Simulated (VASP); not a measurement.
# BaO (P6_3/mmc) in VASP: Born charges and dielectric tensor with LDA

Aim: the Born charges and dielectric tensor of BaO with LDA.

Program: VASP 6.6.1. These are calculated values, not measurements. Logs are shortened: lines on timing, memory, paths and dates and some standing lists are left out, and cuts for length are marked.

## 1. Starting point

It takes space group P6_3/mmc (No. 194, hexagonal). Conventional cell: a = 3.896 Å, b = 3.896 Å, c = 6.763 Å, α = 90.00°, β = 90.00°, γ = 120.00°. Ba (site symmetry -6m2) has 6 O at 2.81 Å as nearest neighbours. O (site symmetry -3m) is surrounded by 6 Ba at 2.81 Å.

The cell comes from a database or a generator and needn't be the stable form of this composition.

## 2. Born charges and dielectric tensor, LDA

File INCAR:

```
SYSTEM = BaO
PREC     = Accurate       ! precision mode
ENCUT    = 600            ! plane-wave cutoff, eV
EDIFF    = 1E-8           ! SCF threshold, eV
ISMEAR   = 0              ! smearing method
SIGMA    = 0.02           ! smearing width, eV
LREAL    = .FALSE.        ! projectors in reciprocal space
LASPH    = .TRUE.         ! aspherical terms in the spheres
NELM     = 60             ! most SCF steps
ALGO     = Normal         ! electronic algorithm
ISIF     = 2              ! what is computed and relaxed
LWAVE    = .FALSE.        ! write WAVECAR
LCHARG   = .FALSE.        ! write CHGCAR
GGA      = CA             ! functional
LEPSILON = .TRUE.         ! dielectric tensor by DFPT
IBRION   = 8              ! ionic algorithm
NSW      = 1              ! ionic steps
```

File KPOINTS:

```
Automatic mesh
0
G
  9 9 4
  0 0 0
```

File POSCAR:

```
BaO
1.0
    3.8964800000      0.0000000000      0.0000000000
   -1.9482400000      3.3744500000      0.0000000000
    0.0000000000      0.0000000000      6.7634100000
Ba O
2 2
Direct
    0.3333300000      0.6666700000      0.2500000000
    0.6666700000      0.3333300000      0.7500000000
    1.0000000000      0.0000000000      0.5000000000
    0.0000000000      0.0000000000      0.0000000000
```

Potentials or basis: VASP PAW LDA potentials, release 64 (Ba_sv, O).

The run is started by

```
$ cat potpaw_LDA.64/Ba_sv/POTCAR potpaw_LDA.64/O/POTCAR > POTCAR
$ mpirun -np 1 vasp_std > vasp.out
```

OUTCAR:

```text
SYSTEM = BaO
   PREC = Accurate
   ENCUT = 600
   EDIFF = 1E-8
   ISMEAR = 0
   LREAL = .FALSE.
   LASPH = .TRUE.
   NELM = 60
   ISIF = 2
   GGA = CA
   LEPSILON = .TRUE.
   IBRION = 8
   NSW = 1

 ion  position               nearest neighbor table
   1  0.333  0.667  0.250-   3 2.81   4 2.81   3 2.81   4 2.81   3 2.81   4 2.81   2 4.06   2 4.06
                             2 4.06   2 4.06   2 4.06   2 4.06
   2  0.667  0.333  0.750-   3 2.81   4 2.81   3 2.81   4 2.81   3 2.81   4 2.81   1 4.06   1 4.06
                             1 4.06   1 4.06   1 4.06   1 4.06
   3  0.000  0.000  0.500-   1 2.81   2 2.81   1 2.81   2 2.81   2 2.81   1 2.81
   4  0.000  0.000  0.000-   1 2.81   2 2.81   1 2.81   2 2.81   2 2.81   1 2.81

  LATTYP: Found a hexagonal cell.
 ALAT       =     3.8964800000
 C/A-ratio  =     1.7357743399

  Lattice vectors:

 A1 = (   3.8964800000,   0.0000000000,   0.0000000000)
 A2 = (  -1.9482400000,   3.3744500000,   0.0000000000)
 A3 = (   0.0000000000,   0.0000000000,   6.7634100000)

Analysis of symmetry for initial positions (statically):
=====================================================================
 Subroutine PRICEL returns:
 Original cell was already a primitive cell.

 Routine SETGRP: Setting up the symmetry group for a
 hexagonal supercell.

 Subroutine GETGRP returns: Found  8 space group operations
 (whereof  4 operations were pure point group operations)
 out of a pool of 24 trial point group operations.

The static configuration has the point symmetry C_2h.
 The point group associated with its full space group is D_2h.

Analysis of symmetry for dynamics (positions and initial velocities):
=====================================================================
 Subroutine PRICEL returns:
 Original cell was already a primitive cell.

 Routine SETGRP: Setting up the symmetry group for a
 hexagonal supercell.

 Subroutine GETGRP returns: Found  8 space group operations
 (whereof  4 operations were pure point group operations)
[... 830 lines left out ...]
    2    -0.00004     2.38056     0.00000
    3     0.00000     0.00000     2.85813
 ion    2
    1     2.38062    -0.00004     0.00000
    2    -0.00004     2.38056     0.00000
    3     0.00000     0.00000     2.85813
 ion    3
    1    -2.38062     0.00004     0.00002
    2     0.00004    -2.38056    -0.00001
    3     0.00004    -0.00003    -2.85813
 ion    4
    1    -2.38062     0.00004    -0.00002
    2     0.00004    -2.38056     0.00001
    3    -0.00004     0.00003    -2.85813

 INTERNAL STRAIN TENSOR FOR ION    4 for displacements in x,y,z  (eV/Angst):
          X           Y           Z          XY          YZ          ZX
  --------------------------------------------------------------------------------
  x     0.00000     0.00000     0.00000     0.00000     0.00000     0.00000
  y     0.00000     0.00000     0.00000     0.00000     0.00000     0.00000
  z     0.00000     0.00000     0.00000     0.00000     0.00000     0.00000

 SECOND DERIVATIVES (NOT SYMMETRIZED)
 ------------------------------------
               1X          1Y          1Z          2X          2Y          2Z          3X          3Y          3Z          4X          4Y          4Z
  1X    -1.870194   -0.000639    0.000000    0.420610   -0.000012    0.000000    0.724792    0.000325    0.000297    0.724792    0.000325   -0.000297
  1Y    -0.000639   -1.870931    0.000000   -0.000012    0.420596    0.000000    0.000325    0.725167   -0.000171    0.000325    0.725167    0.000171
  1Z    -0.000000    0.000000   -6.108174    0.000000    0.000000    5.915068    0.001239   -0.000715    0.096553   -0.001239    0.000715    0.096553
  2X     0.420610   -0.000012    0.000000   -1.870194   -0.000639    0.000000    0.724792    0.000325    0.000297    0.724792    0.000325   -0.000297
  2Y    -0.000012    0.420596    0.000000   -0.000639   -1.870931    0.000000    0.000325    0.725167   -0.000171    0.000325    0.725167    0.000171
  2Z     0.000000    0.000000    5.915068   -0.000000    0.000000   -6.108174    0.001239   -0.000715    0.096553   -0.001239    0.000715    0.096553
  3X     0.714789    0.000119   -0.000061    0.714789    0.000119   -0.000061   -1.031709    0.000343    0.000183   -0.397868   -0.000580   -0.000062
  3Y     0.000119    0.714926    0.000035    0.000119    0.714926    0.000035    0.000343   -1.031313   -0.000106   -0.000580   -0.398538    0.000036
  3Z     0.000436   -0.000252    0.091132    0.000436   -0.000252    0.091132   -0.000247    0.000142   -4.302440   -0.000626    0.000361    4.120177
  4X     0.714789    0.000119    0.000061    0.714789    0.000119    0.000061   -0.397868   -0.000580    0.000062   -1.031709    0.000343   -0.000183
  4Y     0.000119    0.714926   -0.000035    0.000119    0.714926   -0.000035   -0.000580   -0.398538   -0.000036    0.000343   -1.031313    0.000106
  4Z    -0.000436    0.000252    0.091132   -0.000436    0.000252    0.091132    0.000626   -0.000361    4.120177    0.000247   -0.000142   -4.302440

 Eigenvectors and eigenvalues of the dynamical matrix
 ----------------------------------------------------

   1 f  =   11.342643 THz    71.267929 2PiTHz  378.349851 cm-1    46.909382 meV
             X         Y         Z           dx          dy          dz
     -0.000019  2.249645  1.690853    -0.000023    0.000014   -0.000000
      1.948259  1.124805  5.072558    -0.000023    0.000014    0.000000
      0.000000  0.000000  3.381705     0.000033   -0.000019    0.707107
      0.000000  0.000000  0.000000     0.000033   -0.000019   -0.707107
[... 71 lines left out ...]
  12 f/i=    0.016195 THz     0.101753 2PiTHz    0.540191 cm-1     0.066975 meV
             X         Y         Z           dx          dy          dz
     -0.000019  2.249645  1.690853    -0.000000    0.000000   -0.667105
      1.948259  1.124805  5.072558    -0.000000    0.000000   -0.667105
      0.000000  0.000000  3.381705    -0.000515    0.000298   -0.234458
      0.000000  0.000000  0.000000     0.000515   -0.000298   -0.234458

--------------------------------------------------------------------------------------------------------

 MACROSCOPIC STATIC DIELECTRIC TENSOR IONIC CONTRIBUTION
 ------------------------------------------------------
          16.020898    -0.005550     0.000000
          -0.005550    16.014483     0.000000
           0.000000     0.000000   177.055701
 ------------------------------------------------------

 ELASTIC MODULI CONTR FROM IONIC RELAXATION (kBar)
 Direction    XX          YY          ZZ          XY          YZ          ZX
 --------------------------------------------------------------------------------
 XX         -44.6106     44.6667      0.0032      0.5275     -0.0000      0.0000
 YY          44.6667    -44.7231     -0.0033     -0.6250      0.0000     -0.0000
 ZZ           0.0032     -0.0033     -0.0000     -0.0056     -0.0000      0.0000
 XY           0.5275     -0.6250     -0.0056    -44.1293     -0.0000      0.0000
 YZ          -0.0000      0.0000     -0.0000     -0.0000     -0.0000      0.0000
 ZX           0.0000     -0.0000      0.0000      0.0000      0.0000     -0.0000
 --------------------------------------------------------------------------------

 PIEZOELECTRIC TENSOR IONIC CONTR  for field in x, y, z        (C/m^2)
          XX          YY          ZZ          XY          YZ          ZX
  --------------------------------------------------------------------------------
  x     0.00000    -0.00000    -0.00000    -0.00000    -0.00000     0.00000
  y     0.00000    -0.00000    -0.00000     0.00000    -0.00000     0.00000
  z     0.00000    -0.00000    -0.00000    -0.00000    -0.00000     0.00000
```

stdout:

```text
POSCAR found type information on POSCAR BaO
 POSCAR found :  2 types and       4 ions
 scaLAPACK will be used
 LDA part: xc-table for (Slater(with rela. corr.)+CA(PZ))
 , standard interpolation
 POSCAR, INCAR and KPOINTS ok, starting setup
 FFT: planning ... GRIDC
 FFT: planning ... GRID_SOFT
 FFT: planning ... GRID
[... 33 lines left out ...]
 first order change of Fermi-energy  -0.11926E+00
 force on displaced ion       1 direction 3 :  -0.000   0.000  -6.108
 Born effective charge ion    1 direction 3 :  -0.000   0.000   2.857
 Linear response progress:
 first order change of Fermi-energy  -0.68425E-03
 force on displaced ion       3 direction 1 :  -1.032   0.000   0.000
 Born effective charge ion    3 direction 1 :  -2.381  -0.000  -0.000
 Linear response progress:
 first order change of Fermi-energy   0.27638E-03
 force on displaced ion       3 direction 3 :  -0.000   0.000  -4.302
 Born effective charge ion    3 direction 3 :  -0.000   0.000  -2.859
 Born effective charges drift removed
 Linear response finished
```

Run time: 23 min. Hardware: 1 thread of Intel Xeon 6975P-C (Granite Rapids), shared host; peak memory 0.89 GiB.

What came out:

```
Band gap on the k mesh                                  : 2.27 eV, indirect (least direct gap 2.38 eV)
Electronic dielectric tensor (diagonal)                 : 4.46, 4.46, 4.78
Born charges (mean of the diagonal)                     : Ba +2.54; O -2.54 e
Highest phonon frequency at Γ, LO-TO splitting left out : 378 cm⁻¹
```

Levels at points of the mesh, in eV from the valence-band top:
| k point | band 13 | band 14 | band 15 | band 16 | band 17 | band 18 | band 19 | band 20 |
| --- | --- | --- | --- | --- | --- | --- | --- | --- |
| (0.00, 0.00, 0.00) | -0.94 | -0.79 | -0.79 | 0.00 | 2.62 | 3.70 | 3.98 | 4.94 |
| (0.00, 0.00, 0.50) | -0.90 | -0.90 | -0.90 | -0.90 | 3.75 | 3.75 | 5.09 | 5.09 |

Phonon frequencies in cm⁻¹ (negative: imaginary):
| q point | frequencies |
| --- | --- |
| (0.000, 0.000, 0.000) | -1 0 0 59 67 67 104 104 154 165 165 378 |

Electronic dielectric tensor:
```
4.46 0.00 0.00
0.00 4.46 0.00
0.00 0.00 4.78
```

Born effective charge tensors (e):
atom 1, Ba
```
2.38 0.00 0.00
0.00 2.38 0.00
0.00 0.00 2.86
```
atom 2, Ba
```
2.38 0.00 0.00
0.00 2.38 0.00
0.00 0.00 2.86
```
atom 3, O
```
-2.38  0.00  0.00
 0.00 -2.38  0.00
 0.00  0.00 -2.86
```
atom 4, O
```
-2.38  0.00  0.00
 0.00 -2.38  0.00
 0.00  0.00 -2.86
```

Caveat: spin-orbit coupling is left out, which moves the levels of the heavy elements; an odd mesh through Γ misses points on the zone boundary, where band edges often lie.
